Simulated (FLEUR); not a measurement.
# NbRh (P4/mmm) in FLEUR: notebook, part 2 of 2

FLEUR MaX-R8.1 (later development tree). The steps go on from the part before.

### 3 Equation of state, r2SCAN, 14.46 Å³/atom (volume scaled by 0.94)

Changes to inp.xml since step 2:

```diff
@@ -6,3 +6,3 @@
    <calculationSetup>
-      <cutoffs Kmax="4.1" Gmax="12.7" GmaxXC="12.7" numbands="0"/>
+      <cutoffs Kmax="4.17" Gmax="12.9" GmaxXC="12.9" numbands="0"/>
       <scfLoop itmax="80" minDistance="0.0001" maxIterBroyd="30" imix="Anderson" alpha="0.05" precondParam="0.0" spinf="2.0" sdNocoIR="T"/>
@@ -27,3 +27,3 @@
       <xi:include xmlns:xi="http://www.w3.org/2001/XInclude" href="sym.xml"> </xi:include>
-      <bulkLattice scale="1.0">
+      <bulkLattice scale="0.9795861087">
          <bravaisMatrix>
@@ -37,3 +37,3 @@
       <species name="Rhodium (Rh)" element="Rh" atomicNumber="45">
-         <mtSphere radius="2.42" gridPoints="801" logIncrement="0.016"/>
+         <mtSphere radius="2.35" gridPoints="801" logIncrement="0.016"/>
          <atomicCutoffs lmax="10" lnonsphr="10"/>
@@ -54,3 +54,3 @@
       <species name="Niobium (Nb)" element="Nb" atomicNumber="41">
-         <mtSphere radius="2.42" gridPoints="801" logIncrement="0.016"/>
+         <mtSphere radius="2.35" gridPoints="801" logIncrement="0.016"/>
          <atomicCutoffs lmax="10" lnonsphr="10"/>
```

Potentials or basis: all-electron, FLAPW.

On the command line:

```bash
$ inpgen -f crystal.txt -profile fastHighL
$ # inp.xml edited to the form shown
$ fleur_MPI
```

The program printed:

```text
Welcome to FLEUR        (www.flapw.de)
      MaX-Release 8.1          (www.max-centre.eu)
 func_ids         498         497         498         497
 MetaGGA potential functional detected - V_tau will be computed
 Auxiliary Potential for radial basis: exchange=         117  correlation=         130
The functional 'Re-regularized SCAN exchange by Furness et al' is an exchange functional, it belongs to the 'MGGA' family and is defined in the reference(s):
[1] J. W. Furness, A. D. Kaplan, J. Ning, J. P. Perdew, and J. Sun.,  J. Phys. Chem. Lett. 11, 8208-8215 (2020)
[2] J. W. Furness, A. D. Kaplan, J. Ning, J. P. Perdew, and J. Sun.,  J. Phys. Chem. Lett. 11, 9248-9248 (2020)
The functional 'Re-regularized SCAN correlation by Furness et al' is a correlation functional, it belongs to the 'MGGA' family and is defined in the reference(s):
[1] J. W. Furness, A. D. Kaplan, J. Ning, J. P. Perdew, and J. Sun.,  J. Phys. Chem. Lett. 11, 8208-8215 (2020)
[2] J. W. Furness, A. D. Kaplan, J. Ning, J. P. Perdew, and J. Sun.,  J. Phys. Chem. Lett. 11, 9248-9248 (2020)
 Using same functional for VXC and EXC

 ========== k-point set info ==========
 Selected k-point list: default-1
 k-point list type: mesh
 9 x 9 x 7
 Number of k points: 60

 ------------Calculation Setup---------------------------
 Number of MPI-tasks      :            1
 Number of PE/node        :            1
 Number of OMP-threads    :            1
 Most efficient MPI parallelization for:
           1           2           3           4           5           6          10          12          15          20          30          60
 Additional eigenvalue parallelization possible
 Number of basis functions:          317
 Approximate size of matrices (H+S) per k-point:         0.001 GB
 --------------------------------------------------------
The functional 'Hammer, Hansen, and Norskov' is an exchange functional, it belongs to the 'GGA' family and is defined in the reference(s):
[... 6 lines left out ...]
 Reset of history
 Reset of history
 Iteration:     1   Distance:      34.58843049 me/bohr^3
The functional 'Hammer, Hansen, and Norskov' is an exchange functional, it belongs to the 'GGA' family and is defined in the reference(s):
[1] B. Hammer, L. B. Hansen, and J. K. Nørskov.,  Phys. Rev. B 59, 7413 (1999)
The functional 'Perdew, Burke & Ernzerhof' is a correlation functional, it belongs to the 'GGA' family and is defined in the reference(s):
[1] J. P. Perdew, K. Burke, and M. Ernzerhof.,  Phys. Rev. Lett. 77, 3865 (1996)
[2] J. P. Perdew, K. Burke, and M. Ernzerhof.,  Phys. Rev. Lett. 78, 1396 (1997)
 Using same functional for VXC and EXC
 Iteration:     2   Distance:      32.10642860 me/bohr^3
The functional 'Hammer, Hansen, and Norskov' is an exchange functional, it belongs to the 'GGA' family and is defined in the reference(s):
[1] B. Hammer, L. B. Hansen, and J. K. Nørskov.,  Phys. Rev. B 59, 7413 (1999)
The functional 'Perdew, Burke & Ernzerhof' is a correlation functional, it belongs to the 'GGA' family and is defined in the reference(s):
[1] J. P. Perdew, K. Burke, and M. Ernzerhof.,  Phys. Rev. Lett. 77, 3865 (1996)
[2] J. P. Perdew, K. Burke, and M. Ernzerhof.,  Phys. Rev. Lett. 78, 1396 (1997)
 Using same functional for VXC and EXC
 Iteration:     3   Distance:      30.43513558 me/bohr^3
The functional 'Hammer, Hansen, and Norskov' is an exchange functional, it belongs to the 'GGA' family and is defined in the reference(s):
[1] B. Hammer, L. B. Hansen, and J. K. Nørskov.,  Phys. Rev. B 59, 7413 (1999)
[... 89 lines left out ...]
The functional 'Hammer, Hansen, and Norskov' is an exchange functional, it belongs to the 'GGA' family and is defined in the reference(s):
[1] B. Hammer, L. B. Hansen, and J. K. Nørskov.,  Phys. Rev. B 59, 7413 (1999)
The functional 'Perdew, Burke & Ernzerhof' is a correlation functional, it belongs to the 'GGA' family and is defined in the reference(s):
[1] J. P. Perdew, K. Burke, and M. Ernzerhof.,  Phys. Rev. Lett. 77, 3865 (1996)
[2] J. P. Perdew, K. Burke, and M. Ernzerhof.,  Phys. Rev. Lett. 78, 1396 (1997)
 Using same functional for VXC and EXC
 Iteration:    17   Distance:       0.00014960 me/bohr^3
The functional 'Hammer, Hansen, and Norskov' is an exchange functional, it belongs to the 'GGA' family and is defined in the reference(s):
[1] B. Hammer, L. B. Hansen, and J. K. Nørskov.,  Phys. Rev. B 59, 7413 (1999)
The functional 'Perdew, Burke & Ernzerhof' is a correlation functional, it belongs to the 'GGA' family and is defined in the reference(s):
[1] J. P. Perdew, K. Burke, and M. Ernzerhof.,  Phys. Rev. Lett. 77, 3865 (1996)
[2] J. P. Perdew, K. Burke, and M. Ernzerhof.,  Phys. Rev. Lett. 78, 1396 (1997)
 Using same functional for VXC and EXC
 Iteration:    18   Distance:       0.00003281 me/bohr^3

 ********************************************************************
 Run finished successfully
 Stop message:
   all done
 ********************************************************************
```

out.xml (last iteration):

```text
<iteration numberForCurrentRun="   18" overallNumber="   18">
         <energyParameters units="Htr">
            <atomicEP atomType="1" spin="1" branch="5s" branchLowest="-2.27" branchHighest="2.42" value="0.4155121064"/>
            <atomicEP atomType="1" spin="1" branch="5p" branchLowest="-1.05" branchHighest="3.16" value="0.5401122031"/>
            <atomicEP atomType="1" spin="1" branch="4d" branchLowest="-10.30" branchHighest="0.78" value="0.4938671483"/>
            <atomicEP atomType="1" spin="1" branch="4f" branchLowest="-9.99" branchHighest="2.69" value="0.8278655423"/>
[... 127 lines left out ...]
            </atomTypeDependentContributions>
            <tkbTimesEntropy value="0.0003721613"/>
            <freeEnergy value="-8606.0958213908"/>
            <extrapolationTo0K value="-8606.0956353101"/>
         </totalEnergy>
         <densityConvergence units="me/bohr^3">
            <chargeDensity spin="1" distance="0.0000328060"/>
         </densityConvergence>
      </iteration>
```

It took 2.3 min on 1 thread of Intel Xeon at 2.50GHz (Skylake/Cascade Lake), shared host; peak memory 0.1 GiB.

What came out:

- Free energy: -234183.7975 eV
- Band gap on the k mesh: none (metal or under the smearing width)
- Valence electrons inside the program's atomic spheres: Rh 15.58; Nb 10.66 (radii Rh 2.35, Nb 2.35 bohr)

Caveat: the meta-GGA is that of a development version, with a GGA for the radial functions and cores and without core tails.

### 4 Equation of state, r2SCAN, 14.77 Å³/atom (volume scaled by 0.96)

Changes to inp.xml since step 3:

```diff
@@ -27,3 +27,3 @@
       <xi:include xmlns:xi="http://www.w3.org/2001/XInclude" href="sym.xml"> </xi:include>
-      <bulkLattice scale="0.9795861087">
+      <bulkLattice scale="0.9864848297">
          <bravaisMatrix>
```

On the command line:

```bash
$ inpgen -f crystal.txt -profile fastHighL
$ # inp.xml edited to the form shown
$ fleur_MPI
```

Run time: 2.4 min. Hardware: 1 thread of Intel Xeon at 2.50GHz (Skylake/Cascade Lake), shared host; peak memory 0.1 GiB.

It converged, with:

* Free energy: -234183.8675 eV
* Band gap on the k mesh: none (metal or under the smearing width)
* Valence electrons inside the program's atomic spheres: Rh 15.55; Nb 10.62 (radii Rh 2.35, Nb 2.35 bohr)

Caveat: the meta-GGA is that of a development version, with a GGA for the radial functions and cores and without core tails.

### 5 Equation of state, r2SCAN, 15.38 Å³/atom

Changes to inp.xml since step 4:

```diff
@@ -27,3 +27,3 @@
       <xi:include xmlns:xi="http://www.w3.org/2001/XInclude" href="sym.xml"> </xi:include>
-      <bulkLattice scale="0.9864848297">
+      <bulkLattice scale="1.0000000000">
          <bravaisMatrix>
```

On the command line:

```bash
$ inpgen -f crystal.txt -profile fastHighL
$ # inp.xml edited to the form shown
$ fleur_MPI
```

Wall time 2.6 min (1 thread of Intel Xeon at 2.50GHz (Skylake/Cascade Lake), shared host); peak memory 0.1 GiB.

The run converged. Its results:

- Free energy: -234183.9379 eV
- Band gap on the k mesh: none (metal or under the smearing width)
- Valence electrons inside the program's atomic spheres: Rh 15.48; Nb 10.55 (radii Rh 2.35, Nb 2.35 bohr)

Caveat: the meta-GGA is that of a development version, with a GGA for the radial functions and cores and without core tails.

### 6 Equation of state, r2SCAN, 16.00 Å³/atom (volume scaled by 1.04)

Changes to inp.xml since step 5:

```diff
@@ -27,3 +27,3 @@
       <xi:include xmlns:xi="http://www.w3.org/2001/XInclude" href="sym.xml"> </xi:include>
-      <bulkLattice scale="1.0000000000">
+      <bulkLattice scale="1.0131594038">
          <bravaisMatrix>
```

Potentials or basis: all-electron, FLAPW.

On the command line:

```bash
$ inpgen -f crystal.txt -profile fastHighL
$ # inp.xml edited to the form shown
$ fleur_MPI
```

It took 2.8 min on 1 thread of Intel Xeon at 2.50GHz (Skylake/Cascade Lake), shared host; peak memory 0.1 GiB.

It converged, with:

- Free energy: -234183.9307 eV
- Band gap on the k mesh: none (metal or under the smearing width)
- Valence electrons inside the program's atomic spheres: Rh 15.42; Nb 10.48 (radii Rh 2.35, Nb 2.35 bohr)

Caveat: the meta-GGA is that of a development version, with a GGA for the radial functions and cores and without core tails.

### 7 Equation of state, r2SCAN, 16.31 Å³/atom (volume scaled by 1.06)

Changes to inp.xml since step 6:

```diff
@@ -27,3 +27,3 @@
       <xi:include xmlns:xi="http://www.w3.org/2001/XInclude" href="sym.xml"> </xi:include>
-      <bulkLattice scale="1.0131594038">
+      <bulkLattice scale="1.0196128224">
          <bravaisMatrix>
```

On the command line:

```bash
$ inpgen -f crystal.txt -profile fastHighL
$ # inp.xml edited to the form shown
$ fleur_MPI
```

Run time: 2.7 min. Hardware: 1 thread of Intel Xeon at 2.50GHz (Skylake/Cascade Lake), shared host; peak memory 0.1 GiB.

It converged, with:

```yaml
Free_energy: -234183.9028 eV
Band_gap_on_the_k_mesh: none (metal or under the smearing width)
Valence_electrons_inside_the_program's_atomic_spheres: Rh 15.40; Nb 10.45 (radii Rh 2.35, Nb 2.35 bohr)
```

Caveat: the meta-GGA is that of a development version, with a GGA for the radial functions and cores and without core tails.

### 8 Equation of state, r2SCAN

Potentials or basis: all-electron, FLAPW.

No new run: the results of the series are fitted here.

Results:

* Equilibrium volume: 15.62 Å³/atom
* Bulk modulus at fixed shape and positions: 235 GPa

Energy against volume, from the lowest point:
| volume (Å³/atom) | energy (meV/atom) |
| --- | --- |
| 14.460 | 70.24 |
| 14.767 | 35.23 |
| 15.383 | 0.00 |
| 15.998 | 3.62 |
| 16.306 | 17.59 |

Caveat: the meta-GGA is that of a development version, with a GGA for the radial functions and cores and without core tails; the cell was scaled at fixed shape and fractional positions, which overstates the stiffness of a crystal with free parameters, most of all of layers and chains.
